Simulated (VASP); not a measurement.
# VASP 6.6.1 run: LiC

INCAR

```
ISMEAR = -1
LWAVE = .FALSE.
ENCUT = 520
IBRION = -1
GGA = PE
SIGMA = 0.02
NBANDS = 15
LCHARG = .FALSE.
PREC = Accurate
NSW = 0
ISIF = 2
EDIFF = 1E-7
NELM = 95
LREAL = .FALSE.
LASPH = .TRUE.
```

KPOINTS

```
KPOINTS created by Atomic Simulation Environment
0
Monkhorst-Pack
8 8 8
0 0 0
```

POSCAR

```
Li C
 1.0000000000000000
    -1.8108172595000001    2.4109782413000000    2.6788736832000000
     1.8108172595000001   -2.4109782413000000    2.6788736832000000
     1.8108172595000001    2.4109782413000000   -2.6788736832000000
 Li  C
   2   2
Cartesian
 -0.0000000000000002  2.4109782413000000  1.2791397470893540
  1.8108172594999996 -0.0000000000000002  1.3997339361106462
 -0.0000000000000000  4.1972660772178054 -0.0000000000000002
 -0.0000000000000000  0.6246904053821948  0.0000000000000000
```

The recommended PBE PAW datasets give the neutral cell 14 valence electrons.

Command

```
mpirun -np 1 vasp_std
```

How does this run end, and what does it give?

It converged. Results: gap between bands v and c on the k mesh 3.50 eV; least direct gap on the k mesh 3.76 eV; pressure 1.2 GPa; largest force 0.78 eV/Å. Band v is the last that the valence electrons fill when counted band by band, and c is the next.

OSZICAR

```
N       E                     dE             d eps       ncg     rms          rms(c)
DAV:   1     0.437425789286E+02    0.43743E+02   -0.58598E+03  2820   0.915E+02
DAV:   2    -0.170100176027E+02   -0.60753E+02   -0.57586E+02  3668   0.202E+02
DAV:   3    -0.247535851723E+02   -0.77436E+01   -0.76879E+01  5540   0.463E+01
DAV:   4    -0.248597802563E+02   -0.10620E+00   -0.10619E+00  3340   0.817E+00
DAV:   5    -0.248612756016E+02   -0.14953E-02   -0.14953E-02  4177   0.775E-01    0.805E+00
DAV:   6    -0.224608585597E+02    0.24004E+01   -0.26454E+00  3219   0.952E+00    0.360E+00
DAV:   7    -0.222481079677E+02    0.21275E+00   -0.98450E-01  3772   0.588E+00    0.171E+00
DAV:   8    -0.222684100659E+02   -0.20302E-01   -0.12146E-01  3505   0.208E+00    0.423E-01
DAV:   9    -0.222614451434E+02    0.69649E-02   -0.17075E-02  3598   0.767E-01    0.144E-01
DAV:  10    -0.222623766329E+02   -0.93149E-03   -0.18040E-03  3453   0.261E-01    0.359E-02
DAV:  11    -0.222624501982E+02   -0.73565E-04   -0.38579E-04  3625   0.116E-01    0.205E-02
DAV:  12    -0.222624527743E+02   -0.25761E-05   -0.18945E-05  3899   0.316E-02    0.732E-03
DAV:  13    -0.222624547343E+02   -0.19601E-05   -0.61789E-06  3366   0.150E-02    0.175E-03
DAV:  14    -0.222624548461E+02   -0.11173E-06   -0.28778E-07  3814   0.378E-03    0.106E-03
DAV:  15    -0.222624548506E+02   -0.44884E-08   -0.27655E-08  3051   0.110E-03
   1 F= -.22262455E+02 E0= -.22262455E+02  d E =-.468864E-11
```

The shifted mesh misses Γ, so a band edge there is missed.

On sound settings PBE gives a gap of 3.34 eV on its mesh and a pressure of 1.2 GPa for the intended cell.

Cost: the VASP run behind this (4 atoms in its input) needed 54 s on one MPI rank of Intel Xeon Platinum 8488C. The host was shared with other jobs.
